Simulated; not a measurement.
Space group Fm-3m (No. 225). a = 5.229 Å, b = 5.229 Å, c = 5.229 Å, α = 90.00°, β = 90.00°, γ = 90.00°
```tsv
atom	site	symmetry	x	y	z
Zr	4a	m-3m	0.0000	0.0000	0.0000
S	4b	m-3m	0.5000	0.0000	0.0000
```

Equation of state of this ZrS structure (not necessarily the ground state), with shape and atoms relaxed at each volume where symmetry leaves them free. It has no gap at any of these volumes. The calculation used an electronic-structure code, DFT PBE, scalar-relativistic, plane waves, PAW.

Cutoff 420 eV; k points 14×14×14 on the computed 2-atom cell (Γ-centred); Gaussian smearing, width 0.10 eV; no spin polarisation.

```tsv
V (Å³/atom)	E − E(largest V) (meV/atom)	P (GPa)
15.723	71.67	22.66
16.259	8.23	15.52
16.795	-33.21	9.47
17.331	-55.98	4.33
17.867	-62.92	-0.02
18.403	-56.43	-3.71
18.939	-38.56	-6.84
19.653	0.00	-10.28
```

Problem. Fit a third-order Birch–Murnaghan equation to E(V).

Solution. V0 = 17.86 Å³/atom, B0 = 133 GPa, B0' = 4.5.

Wall-clock times with 2 atoms in the input, where recorded: PBE single point (7 runs), 2.4 to 2.9 s each on one thread of AMD EPYC 7B13 (Zen 3); PBE cell relaxation, 16 s on one thread of Arm Neoverse V1. Each time covers all that its run computed. The hosts were shared, and the program was a development build.
